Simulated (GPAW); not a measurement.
# TlBr (Pm-3m) in GPAW: single point with PBE

Aim: the single point of TlBr with PBE.

Program: GPAW 26.7.0. These are calculated values, not measurements. Logs are shortened: lines on timing, memory, paths and dates and some standing lists are left out, and cuts for length are marked. The log counts tension as positive stress, the text compression.

## 1. The structure

It takes space group Pm-3m (No. 221, cubic). Conventional cell: a = 3.980 Å, b = 3.980 Å, c = 3.980 Å, α = 90.00°, β = 90.00°, γ = 90.00°. Tl (site symmetry m-3m) is surrounded by 8 Br at 3.45 Å. Br (site symmetry m-3m) is surrounded by 8 Tl at 3.45 Å.

## 2. Single point, PBE

Contents of run.py:

```python
from ase import Atoms
from ase.dft.bandgap import bandgap
from ase.io import write
from ase.units import GPa
from gpaw import GPAW, PW

atoms = Atoms(['Tl', 'Br'],
              cell=[[3.98, 0.0, 0.0],
                    [0.0, 3.98, 0.0],
                    [0.0, 0.0, 3.98]],
              scaled_positions=[[0.0, 0.0, 0.0],
                                [0.5, 0.5, 0.5]],
              pbc=True)

calc = GPAW(mode=PW(450),
            xc='PBE',
            kpts={'size': (6, 6, 6), 'gamma': True},
            occupations={'name': 'fermi-dirac', 'width': 0.05},
            nbands=19,
            maxiter=120,
            txt='gpaw.txt')
atoms.calc = calc
energy = atoms.get_potential_energy()
forces = atoms.get_forces()
stress = atoms.get_stress()
calc.write('gs.gpw')
write('result.traj', atoms)
print(f'Energy: {energy:.6f} eV')
print('Forces (eV/A):')
print(forces.round(4))
print('Stress (GPa):', (stress / GPa).round(3))
print('Fermi level:', round(calc.get_fermi_level(), 4), 'eV')
print(f'Gap: {bandgap(calc)[0]:.4f} eV, direct: {bandgap(calc, direct=True)[0]:.4f} eV')
```

Potentials or basis: GPAW PAW data sets (gpaw-data 1.2.1), pw.

On the command line:

```sh
OMP_NUM_THREADS=1 python run.py
```

gpaw.txt:

```text
__  _  _
 | _ |_)|_||  |
 |__||  | ||/\| - 26.7.0

Input parameters:
  mode=PW(ecut=450.00000000000006),
  kpts=MonkhorstPack(size=(6, 6, 6), gamma=True),
  maxiter=120,
  nbands=19,
  occupations=Occupations(name='fermi-dirac', width=0.05),
  xc=XC(name='PBE')

Diagonalizing LCAO Hamiltonian
Converting LCAO to pw mode
   .---------.
  /|         |
 * |         |
 | |   Br    |
 | |         |
 | .---------.
 |/         /
 Tl--------*

Atoms  # Å, Bohr magnetons
|   | symbol |        x |        y |        z |    initial magnetic moments |
|---|--------|----------|----------|----------|-----------------------------|
| 0 |     Tl | 0.000000 | 0.000000 | 0.000000 | ( 0.0000,  0.0000,  0.0000) |
| 1 |     Br | 1.990000 | 1.990000 | 1.990000 | ( 0.0000,  0.0000,  0.0000) |

Unit cell  # Å
| periodic |        x |        y |        z |  lengths |    angles |
|----------|----------|----------|----------|----------|-----------|
|      yes | 3.980000 | 0.000000 | 0.000000 | 3.980000 | 90.000000 |
|      yes | 0.000000 | 3.980000 | 0.000000 | 3.980000 | 90.000000 |
|      yes | 0.000000 | 0.000000 | 3.980000 | 3.980000 | 90.000000 |

Number of symmetries: 48
Symmetry operations  # r_c * U_cc + t_c -> r_c
|    | kind |            matrix            |
|----|------|------------------------------|
|  0 |  E   |  1, 0, 0,  0, 1, 0,  0, 0, 1 |
|  1 |  σ   |  1, 0, 0,  0, 1, 0,  0, 0,-1 |
|  2 |  σ   |  1, 0, 0,  0, 0, 1,  0, 1, 0 |
|  3 |  C4  |  1, 0, 0,  0, 0, 1,  0,-1, 0 |
|  4 |  C4  |  1, 0, 0,  0, 0,-1,  0, 1, 0 |
|  5 |  σ   |  1, 0, 0,  0, 0,-1,  0,-1, 0 |
|  6 |  σ   |  1, 0, 0,  0,-1, 0,  0, 0, 1 |
|  7 |  C2  |  1, 0, 0,  0,-1, 0,  0, 0,-1 |
|  8 |  σ   |  0, 1, 0,  1, 0, 0,  0, 0, 1 |
|  9 |  C2  |  0, 1, 0,  1, 0, 0,  0, 0,-1 |
| 10 |  C3  |  0, 1, 0,  0, 0, 1,  1, 0, 0 |
| 11 |  S6  |  0, 1, 0,  0, 0, 1, -1, 0, 0 |
| 12 |  S6  |  0, 1, 0,  0, 0,-1,  1, 0, 0 |
| 13 |  C3  |  0, 1, 0,  0, 0,-1, -1, 0, 0 |
| 14 |  C4  |  0, 1, 0, -1, 0, 0,  0, 0, 1 |
| 15 |  S4  |  0, 1, 0, -1, 0, 0,  0, 0,-1 |
| 16 |  C3  |  0, 0, 1,  1, 0, 0,  0, 1, 0 |
| 17 |  S6  |  0, 0, 1,  1, 0, 0,  0,-1, 0 |
| 18 |  σ   |  0, 0, 1,  0, 1, 0,  1, 0, 0 |
| 19 |  C4  |  0, 0, 1,  0, 1, 0, -1, 0, 0 |
| 20 |  C2  |  0, 0, 1,  0,-1, 0,  1, 0, 0 |
| 21 |  S4  |  0, 0, 1,  0,-1, 0, -1, 0, 0 |
| 22 |  S6  |  0, 0, 1, -1, 0, 0,  0, 1, 0 |
| 23 |  C3  |  0, 0, 1, -1, 0, 0,  0,-1, 0 |
| 24 |  S6  |  0, 0,-1,  1, 0, 0,  0, 1, 0 |
| 25 |  C3  |  0, 0,-1,  1, 0, 0,  0,-1, 0 |
| 26 |  C4  |  0, 0,-1,  0, 1, 0,  1, 0, 0 |
| 27 |  σ   |  0, 0,-1,  0, 1, 0, -1, 0, 0 |
| 28 |  S4  |  0, 0,-1,  0,-1, 0,  1, 0, 0 |
| 29 |  C2  |  0, 0,-1,  0,-1, 0, -1, 0, 0 |
| 30 |  C3  |  0, 0,-1, -1, 0, 0,  0, 1, 0 |
| 31 |  S6  |  0, 0,-1, -1, 0, 0,  0,-1, 0 |
| 32 |  C4  |  0,-1, 0,  1, 0, 0,  0, 0, 1 |
| 33 |  S4  |  0,-1, 0,  1, 0, 0,  0, 0,-1 |
| 34 |  S6  |  0,-1, 0,  0, 0, 1,  1, 0, 0 |
| 35 |  C3  |  0,-1, 0,  0, 0, 1, -1, 0, 0 |
| 36 |  C3  |  0,-1, 0,  0, 0,-1,  1, 0, 0 |
| 37 |  S6  |  0,-1, 0,  0, 0,-1, -1, 0, 0 |
| 38 |  σ   |  0,-1, 0, -1, 0, 0,  0, 0, 1 |
| 39 |  C2  |  0,-1, 0, -1, 0, 0,  0, 0,-1 |
| 40 |  σ   | -1, 0, 0,  0, 1, 0,  0, 0, 1 |
| 41 |  C2  | -1, 0, 0,  0, 1, 0,  0, 0,-1 |
| 42 |  C2  | -1, 0, 0,  0, 0, 1,  0, 1, 0 |
| 43 |  S4  | -1, 0, 0,  0, 0, 1,  0,-1, 0 |
| 44 |  S4  | -1, 0, 0,  0, 0,-1,  0, 1, 0 |
| 45 |  C2  | -1, 0, 0,  0, 0,-1,  0,-1, 0 |
| 46 |  C2  | -1, 0, 0,  0,-1, 0,  0, 0, 1 |
| 47 |  i   | -1, 0, 0,  0,-1, 0,  0, 0,-1 |

BZ-sampling:
  Number of BZ points: 216
  Number of IBZ points: 20

  Monkhorst-Pack size: [6, 6, 6]
  Monkhorst-Pack shift: [0.08333333333333333, 0.08333333333333333, 0.08333333333333333]

K-points  # in reciprocal-cell coordinates
|     |                                coordinates |     weight |
|-----|--------------------------------------------|------------|
|   0 | (  0.00000000,   0.00000000,   0.00000000) | 0.00462963 |
|   1 | (  0.16666667,   0.00000000,   0.00000000) | 0.02777778 |
|   2 | (  0.16666667,   0.16666667,   0.00000000) | 0.05555556 |
|   3 | (  0.16666667,   0.16666667,   0.16666667) | 0.03703704 |
|   4 | (  0.33333333,   0.00000000,   0.00000000) | 0.02777778 |
|   5 | (  0.33333333,   0.16666667,   0.00000000) | 0.11111111 |
|   6 | (  0.33333333,   0.16666667,   0.16666667) | 0.11111111 |
|   7 | (  0.33333333,   0.33333333,   0.00000000) | 0.05555556 |
|   8 | (  0.33333333,   0.33333333,   0.16666667) | 0.11111111 |
|   9 | (  0.33333333,   0.33333333,   0.33333333) | 0.03703704 |
| ... |                                            |            |
|  19 | (  0.50000000,   0.50000000,   0.50000000) | 0.00462963 |

Plane wave coefficients: 1406
Cutoff: 450.00000000000006 eV

Spin-components: 1 (collinear spins)
Bands:           19
Projectors:      11
Spin-degeneracy: 2
Datatype:        complex128

Parallelization:
  kpt:    1
  domain: 1
  band:   1

Density:
  Valence electrons: 20.0
  Components: 1
  Grid points: [20 20 20]
  Charge: 0.0  # |e|

Potential:
  Grid points: [20 20 20]

species:
  Tl:
    name:    Thallium
    Z:       81.0
    valence: 13
    core:    68
    charge:  0.0  # [|e|]
    compensation charges:
      type: gauss
      rc: 0.38  # [Å]
      lmax: 2
    cutoffs:
      filter: 2.11  # [Å]
      core: 2.55  # [Å]
    projectors
    | kind |    occ | energy [eV] | rcut [Å] |
    |------|--------|-------------|----------|
    |   6s |  2.000 |      -9.493 |    1.212 |
    |   6p |  1.000 |      -2.379 |    1.270 |
    |   5d | 10.000 |     -15.517 |    1.191 |
    |    s |        |      17.718 |    1.212 |
    |    p |        |      24.832 |    1.270 |
    |    d |        |      11.695 |    1.191 |

    Using partial waves for Tl as LCAO basis

  Br:
    name:    Bromine
    Z:       35.0
    valence: 7
    core:    28
    charge:  0.0  # [|e|]
    compensation charges:
      type: gauss
      rc: 0.35  # [Å]
      lmax: 2
    cutoffs:
      filter: 1.98  # [Å]
      core: 2.38  # [Å]
    projectors
    | kind |    occ | energy [eV] | rcut [Å] |
    |------|--------|-------------|----------|
    |   4s |  2.000 |     -20.121 |    1.111 |
    |   4p |  5.000 |      -7.861 |    1.111 |
    |    s |        |       7.091 |    1.111 |
    |    p |        |      19.351 |    1.111 |
    |    d |        |       0.000 |    1.111 |

    Using partial waves for Br as LCAO basis

Reference energy: -620947.228001  # eV

eigensolver:
  PPCG
  Converge bands: occupied
  niter=2

density mixing:
  MSR1-Mixer
  Pratt-step length: 0.05
  Maximum mixing coefficient: 0.75
  Old densities: 10
  SVD Regularization: 0.005
  Good broyden scale: 1.0
  Trust region scale: 1.0
  Backstep threshold: 4.0
  History deletion threshold: 6.0
  Fourier metric: weight=20.0, sigma=0.015

occupation numbers:
  Fermi-Dirac:
    width: 0.0500  # eV

poisson solver:
  ecut: 3600.0000000000005  # eV

xc functional:
  name: PBE with 2 nearest neighbor stencil

convergence criteria:
- Maximum [total energy] change in last 3 cyles: 0.0005 eV / valence electron
- Maximum integral of absolute [dens]ity change: 0.0001 electrons / valence electron
- Maximum integral of absolute [eigenst]ate change: 4e-08 eV^2 / valence electron
maximum number of iterations: 120

SCF iterations
|iter     | |      energy | eigst |  dens |
|---------|-|-------------|-------|-------|
|iter:   1| |   -5.966830 | -0.97 |       |
|iter:   2| |   -5.915372 | -2.95 | -1.36 |
|iter:   3| |   -5.725385 | -2.21 | -1.40 |
|iter:   4| |   -5.725191 | -4.34 | -1.97 |
|iter:   5| |   -5.725539c| -4.79 | -2.37 |
|iter:   6| |   -5.725566c| -6.13 | -3.22 |
|iter:   7| |   -5.725570c| -6.95 | -3.72 |
|iter:   8| |   -5.725570c| -8.09c| -4.66c|

Converged in 8 steps
Energy contributions relative to reference atoms: (reference = -620947.228001)

Energy contributions:
  Kinetic:          13.720671
  Coulomb:         -14.043070
  Zero:              0.053440
  External:          0.000000
  Xc:               -5.456611
  Entropy:          -0.000000
  Spinorbit:         0.000000
  ----------------------------
  Free energy:      -5.725570
  Extrapolated:     -5.725570

dipole moment: (-16.493042, -16.493042, -16.493042)  # |e|*Ang

Fermi level: 4.077
Eigenvalues  # (at kpt = [0.000, 0.000, 0.000])
| band index |      eig [eV] | occ [0-2] |
|------------|---------------|-----------|
|          0 |       -10.580 |     2.000 |
|        ... |               |           |
|          2 |        -6.948 |     2.000 |
|          3 |        -6.774 |     2.000 |
|          4 |        -6.774 |     2.000 |
|          5 |        -6.774 |     2.000 |
|          6 |        -1.454 |     2.000 |
|          7 |         1.839 |     2.000 |
|          8 |         1.839 |     2.000 |
|          9 |         1.839 |     2.000 |
|         10 |        10.163 |     0.000 |
|         11 |        10.163 |     0.000 |
|         12 |        10.334 |     0.000 |
|         13 |        10.334 |     0.000 |
|         14 |        10.334 |     0.000 |
|         15 |        14.352 |     0.000 |
|         16 |        16.611 |     0.000 |
|         17 |        16.611 |     0.000 |
|         18 |        16.611 |     0.000 |

Gap: 1.811 eV
Transition (v -> c):
  (s=0, k=10, n=9, [0.50, 0.00, 0.00]) -> (s=0, k=10, n=10, [0.50, 0.00, 0.00])
No difference between direct/indirect transitions

Forces  # eV/Ang
|        x |        y |       z |
|----------|----------|---------|
| -0.00000 | -0.00000 | 0.00000 |  # Tl   0
|  0.00000 |  0.00000 | 0.00000 |  # Br   1

Stress tensor  # eV/Ang^3
|         x |         y |         z |
|-----------|-----------|-----------|
| -0.002600 |  0.000000 |  0.000000 |
|  0.000000 | -0.002600 |  0.000000 |
|  0.000000 |  0.000000 | -0.002600 |

# Writing to gs.gpw (mode='')
```

Wall time 8 s (1 thread of Arm Neoverse V1, shared host); peak memory 0.14 GiB.

Results:

```
Free energy            : -5.7256 eV
Pressure               : 0.4 GPa
Band gap on the k mesh : 1.81 eV, direct
```

Levels at points of the mesh, in eV from the valence-band top:
```
           k point  band 8  band 9  band 10  band 11  band 12  band 13
(0.00, 0.00, 0.00)   -1.33   -1.33    -1.33     6.99     6.99     7.16
(0.50, 0.00, 0.00)   -0.83   -0.83     0.00     1.81     5.71     5.71
(0.50, 0.50, 0.00)   -2.96   -2.96    -0.75     4.82     4.82     7.32
(0.50, 0.50, 0.50)   -1.95   -1.95    -1.95     2.09     2.09     2.09
```

Caveat: the cutoff is short for stress and forces, so pressures can be off by a GPa or more; spin-orbit coupling is left out, which as a rule narrows the gap of such compounds by several tenths of an eV. A k mesh can miss the band edges.

## 3. The reference run

An earlier run on the cell as given: functional PBEsol; potentials or basis PAW data sets generated in the run's folder for this functional; cutoff 600 eV; basis pw; k mesh 7 × 7 × 7; occupations fermi-dirac, width 0.05 eV; no spin polarisation.

* Pressure: -1.3 GPa
* Band gap on the k mesh: 2.15 eV, direct
